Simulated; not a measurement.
# Si: Sn on a Si site

Computed with a plane-wave PAW code (scalar-relativistic, PAW set soft_2): PBEsol, no spin polarisation, 420 eV cutoff, k-mesh 2×2×2 shifted by half a step.

The relaxed host crystal (Kohn–Sham gap 0.46 eV):

```xyz
2
Lattice="0.0000 2.7169 2.7169 2.7169 0.0000 2.7169 2.7169 2.7169 0.0000" Properties=species:S:1:pos:R:3 pbc="T T T"
Si    1.3585    1.3585    1.3585
Si    0.0000    0.0000    0.0000
```

Supercell of 32 atoms, rows of the matrix [[-1,-1,-1],[-1,-1,3],[-1,3,-1]] times the cell vectors; Sn on a Si site at (0.250, 0.250, 0.250) in fractions of the cell above. Atoms are relaxed at the host's cell.

Distances from the Sn atom (Å), by shell of the perfect crystal:

```
shell  perfect crystal  relaxed, charge 0
 4 Si             2.35               2.52
```

```
charge  gap of the cell on the mesh (eV)           carriers
     0                              1.06  none in the bands
```

On this mesh the host's own supercell has a gap of 1.27 eV.

Formation energy of the neutral defect: 0.62 eV, taking atoms from and to the elements' standard states (no corrections for gases), so it belongs to those chemical potentials alone.

Caveats: semilocal functionals make gaps too small, which shifts levels too; small supercell, so energies and levels can be off by tenths of an eV; the atoms kept the symmetry of the start, so a distorted state could lie lower.

Cost: 4 of the runs behind this (inputs of 2 to 32 atoms) needed 0.87 to 13 s of wall time each, on 8 threads of Arm Neoverse V1. Among them: PBEsol cell relaxation (2 atoms), 0.87 s; PBEsol single point (32 atoms), 2 s; PBEsol relaxation (32 atoms), 13 s. This isn't a like-for-like benchmark. The machines were shared, and the program was a development build.
